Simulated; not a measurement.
# CaMn2P2 (P-3m1): settings compared, part 2 of 2

The steps go on from the part before.

## (3) Single point, PBE, collinear spin, ferromagnetic start

Contents of input.yaml:

```yaml
crystal:
  lattice:
    - [3.7945547274, 0.0, 0.0]
    - [-1.8972773637, 3.28618079, 0.0]
    - [0.0, 0.0, 6.781744]
  atoms:
    - { symbol: Mn, position: [0.6666666667, 0.3333333333, 0.38335], spin: 4.0 }
    - { symbol: Mn, position: [0.3333333333, 0.6666666667, 0.61665], spin: 4.0 }
    - { symbol: Ca, position: [0.0, 0.0, 0.0] }
    - { symbol: P, position: [0.3333333333, 0.6666666667, 0.281995] }
    - { symbol: P, position: [0.6666666667, 0.3333333333, 0.718005] }
hamiltonian:
  xc: pbe
  pseudopotentials: { kind: paw }
magnetization:
  spin_polarized: true
kpoints:
  mp_grid: { grid: [8, 8, 4] }
scf:
  occupations: { method: gaussian, width: 0.011 }
output:
  forces: true
  stress: true
  eigenvalues: true
```

Potentials or basis: built-in PAW.

Launch:

```
$ dft run input.yaml --threads 2 --pin off --max-ram 5632MiB --backend cpu --events-out ev --progress --plain --runs-dir out
```

The program printed:

```text
Warning: RAYON_NUM_THREADS=2 ignored (pool sized by the plan → 2); use --threads N
Engine: dft, x86_64-unknown-linux-gnu
Pseudopotentials: kind: paw
Pseudopotential: Mn, paw, valence charge 15, recommended cutoff 420 eV (normal), Mn.paw
Pseudopotential: Ca, paw, valence charge 10, recommended cutoff 420 eV (normal), Ca.paw
Pseudopotential: P, paw, valence charge 5, recommended cutoff 420 eV (normal), P.paw
[... 77 lines left out ...]
       -0.000000      -0.456433       0.000000
       -0.000000       0.000000      -0.629090
  P = ⅓ Tr σ = -0.5140 GPa (-5.140 kbar)
--- Band table (eV; the first three rows and the last of 70) ---
  k-point 0 ↑: bands = ["-69.0242", "-68.9976", "-37.8787", "-37.8787", "-37.8104", "-37.8104", "-37.6755", "-37.6060", "-29.3892", "-10.4878", "-10.3846", "-10.3846", "-0.9874", "0.3615", "5.8429", "7.0285", "7.0285", "7.1137", "7.3521", "7.3521", "9.1310", "9.1310", "9.8105", "10.3063", "10.3063", "12.4651", "12.4651", "13.0854", "13.4664", "13.8168", "13.8168", "14.7101", "14.7101", "14.8872", "15.4968"]
  k-point 1 ↑: bands = ["-69.0242", "-68.9975", "-37.8787", "-37.8787", "-37.8104", "-37.8104", "-37.6754", "-37.6060", "-29.3892", "-10.4885", "-10.3846", "-10.3846", "-0.8734", "0.1897", "5.9485", "6.9898", "6.9898", "7.1899", "7.3907", "7.3907", "9.1759", "9.1759", "9.8069", "10.2639", "10.2639", "12.0727", "12.5147", "12.5147", "13.4824", "13.4824", "14.3900", "14.8437", "14.8437", "15.3988", "15.6044"]
  k-point 2 ↑: bands = ["-69.0242", "-68.9976", "-37.8787", "-37.8787", "-37.8104", "-37.8104", "-37.6754", "-37.6060", "-29.3892", "-10.4892", "-10.3846", "-10.3846", "-0.7110", "-0.0283", "6.0474", "6.9575", "6.9575", "7.2805", "7.4230", "7.4230", "9.2232", "9.2232", "9.8084", "10.2201", "10.2201", "11.5667", "12.5877", "12.5877", "13.2124", "13.2124", "14.7633", "14.8795", "14.8795", "15.2615", "16.3861"]
  k-point 34 ↓: bands = ["-66.8595", "-66.8555", "-35.7587", "-35.7533", "-35.6938", "-35.6230", "-35.6128", "-35.5924", "-29.3729", "-10.5332", "-10.4815", "-10.4486", "0.6006", "0.7865", "6.2934", "6.3890", "7.2808", "7.3061", "8.2845", "8.2853", "9.7977", "10.3019", "10.5909", "10.7518", "11.4122", "11.9533", "12.0652", "12.6343", "12.9323", "13.6012", "14.7036", "15.2008", "16.0869", "16.6189", "17.3516"]
```

It took 34 s on 2 threads of Intel Xeon at 2.50GHz (Skylake/Cascade Lake), shared host; peak memory 0.51 GiB.

Results:

| Quantity | Value |
| --- | --- |
| Free energy | -11129.3817 eV |
| Pressure | -0.5 GPa |
| Largest force | 0.052 eV/Å |
| Band gap on the k mesh | none (metal or under the smearing width) |
| Net moment | 3.89 μB per cell |
| Absolute moment | 4.41 μB per cell |
| Site moments | Mn +1.87; Ca -0.00; P -0.08 μB |

Forces in eV/Å, atoms in the order of the input:
```
Mn   0.000  0.000  0.052
Mn   0.000  0.000 -0.052
Ca   0.000  0.000  0.000
P    0.000  0.000  0.019
P    0.000  0.000 -0.019
```

Caveat: only a ferromagnetic start was run, and an antiferromagnetic order may lie lower in energy.

## (4) Relaxation of cell and atoms, PBE+D3(BJ), collinear spin, ferromagnetic start

Edit input.yaml of step 3 so:

```diff
@@ -14,2 +14,3 @@
   pseudopotentials: { kind: paw }
+  dispersion: d3bj
 magnetization:
@@ -19,3 +20,3 @@
 scf:
-  occupations: { method: gaussian, width: 0.011 }
+  occupations: { method: fermi_dirac, width: 0.05 }
 output:
@@ -23,2 +24,5 @@
   stress: true
-  eigenvalues: true
+relax:
+  f_tol: 0.01
+  max_steps: 40
+  cell: { stress_tol: 0.05 }
```

Potentials or basis: built-in PAW.

Launch:

```
$ dft run input.yaml --threads 2 --pin off --max-ram 5632MiB --backend cpu --events-out ev --progress --plain --runs-dir out
```

The program printed:

```text
Warning: RAYON_NUM_THREADS=2 ignored (pool sized by the plan → 2); use --threads N
[... 5 set-up lines as earlier in the session ...]
Functional definition: PBE
  parameter kappa = 0.804
  parameter beta = 0.06672455060314922
  exchange = pbe_x(kappa = kappa, mu = beta*pi^2/3)
  correlation = pbe_c(beta = beta)
Crystal: 5 atoms, lattice volume = 84.566 Å³
Basis set: ecut = 420 eV, 1643 PW (Γ), exchange–correlation on 54×54×96 points (8 copies of the dense FFT grid, shifted against one another)
Bands: 35, of which v1, the nominal top of the filled ones, is band 25 counted from 1 (24 counted from 0)
[... 2 set-up lines as earlier in the session ...]
Magnetic group: BNS 164.85 (UNI 1315), of the structure as read, at distance tolerance 4.4e-5 Å
[... 135 lines left out ...]
  E_aug_tail   = -0.000020  (compensation charges beyond the density's cutoff)
  E_ewald      = -4154.573372
  E_disp       = -1.911761  (pairwise vdW)
  E_smearing   = -0.025145  (= −TS)
  E_closure    = 0.000000  (closes the sum)
  Σ components = -11131.270009   (vs F -11131.270009, Δ=0.00e0)
--- Forces (eV/Å), atoms counted from 1 ---
  atom   1  Mn    -0.00000000    -0.00000000    -0.00018056
  atom   2  Mn    -0.00000000     0.00000000     0.00018056
  atom   3  Ca     0.00000000     0.00000000     0.00000000
  atom   4  P      0.00000000     0.00000000    -0.00017015
  atom   5  P      0.00000000     0.00000000     0.00017015
  max |Σ_I F_I| component: 3.47e-18 eV/Å
--- Stress (GPa, compression-positive) ---
       -0.001678       0.000000      -0.000000
        0.000000      -0.001678       0.000000
       -0.000000       0.000000      -0.002199
  P = ⅓ Tr σ = -0.0019 GPa (-0.019 kbar)
--- Relaxed structure (5 steps of the walk, 5 accepted, 1 SCFs on fresh bases) ---
  F+E_penalty+E_count = -11131.27000911 eV   max|allowed force component| = 1.806e-4 eV/Å   (the final SCF, on the basis selected at the relaxed cell)
  cell:  # Å, volume = 80.8133 Å³
    - [3.7385352839258195, -1.775955754322891e-33, -1.473015636065639e-17]
    - [-1.8692676419629097, 3.2376665288242292, 7.365078180328196e-18]
    - [-2.6326184939772427e-17, -9.918882242408624e-35, 6.6765072175017535]
  atoms:
    - { symbol: Mn, position: [0.6666666666666666, 0.33333333333333326, 0.3833020105789782] }
    - { symbol: Mn, position: [0.33333333333333326, 0.6666666666666665, 0.6166979894210217] }
    - { symbol: Ca, position: [3.0990436018740574e-35, -1.0158535952862198e-34, -3.0695174739302593e-19] }
    - { symbol: P, position: [0.33333333333333326, 0.6666666666666665, 0.28006913492281704] }
    - { symbol: P, position: [0.6666666666666666, 0.33333333333333326, 0.719930865077183] }
```

It took 98 s on 2 threads of Intel Xeon at 2.50GHz (Skylake/Cascade Lake), shared host; peak memory 0.52 GiB.

What came out:

```
Free energy                            : -11131.2700 eV
Relaxed volume                         : 16.16 Å³/atom
Relaxed cell                           : a = 3.739 Å, b = 3.739 Å, c = 6.677 Å, α = 90.00°, β = 90.00°, γ = 120.00°
Space group after relaxing (to 0.05 Å) : P-3m1 (No. 164)
Energy gained by relaxing              : 10.0 meV/atom
Ionic steps                            : 6
Pressure after relaxing                : 0.0 GPa
Net moment                             : 3.59 μB per cell
Absolute moment                        : 4.08 μB per cell
Site moments                           : Mn +1.73; Ca -0.00; P -0.07 μB
```

Step by step:
```csv
step,energy change (eV),largest force (eV/Å),volume (Å³)
1,0.0000,0.0697,84.57
2,-0.0367,0.2998,80.74
3,-0.0502,0.0521,80.83
4,-0.0506,0.0100,80.83
5,-0.0507,0.0002,80.81
6,-0.0501,0.0002,80.81
```

Final structure:
```
CELL_PARAMETERS angstrom
3.73854 0.00000 0.00000
-1.86927 3.23767 0.00000
0.00000 0.00000 6.67651
ATOMIC_POSITIONS crystal
Mn 0.66667 0.33333 0.38330
Mn 0.33333 0.66667 0.61670
Ca 0.00000 0.00000 0.00000
P 0.33333 0.66667 0.28007
P 0.66667 0.33333 0.71993
```

Caveat: the plane-wave basis is chosen anew once the cell has moved, so the energies of steps on either side of that aren't comparable; only a ferromagnetic start was run, and an antiferromagnetic order may lie lower in energy.

## (5) Overview

```tsv
task	level	cell	smearing	gap on the mesh (eV)	pressure (GPa)	moment (μB)	relaxed volume (Å³/atom)
relaxation of cell and atoms	PBEsol+D3(BJ)	relaxed	fermi-dirac 0.05 eV	none	0.0	3.26	15.56
single point	PBE	as given	gaussian 0.011 eV	none	-0.5	3.89	-
relaxation of cell and atoms	PBE+D3(BJ)	relaxed	fermi-dirac 0.05 eV	-	0.0	3.59	16.16
```

Alike in all rows: potentials or basis built-in PAW; spin collinear, ferromagnetic start; k mesh 8 × 8 × 4; cutoff (eV) 420.

Caveats: only a ferromagnetic start was run, and an antiferromagnetic order may lie lower in energy; the plane-wave basis is chosen anew once the cell has moved, so the energies of steps on either side of that aren't comparable (some runs); pairwise dispersion overbinds metals, which lowers pressure and volume (some runs); the PAW data sets come from PBE, with cores solved anew for the run's functional, which leaves a small shift of forces and pressure (some runs).

Total energies depend on the potentials used, so only differences within one code and one set of settings carry meaning.

## (6) How close it comes

Step 3. Measured gap of CaMn2P2: 0.088 eV (from transport; “First-order transitions at the Neel temperatures of trigonal SrMn2P2 and CaMn2P2 single crystals containing corrugated-honeycomb Mn sublattices”, 2021, arxiv:2105.02394). This calculation gives 0.00 eV (-0.09 eV). The value is that of PBE on a finite k mesh, which can miss the band edges, without temperature or zero-point motion. Semilocal functionals fall short of measured gaps as a rule. The run's magnetic order (collinear spin, ferromagnetic start) needn't be the measured crystal's. The cell is a database's relaxed one, not the measured one, which moves gaps too.
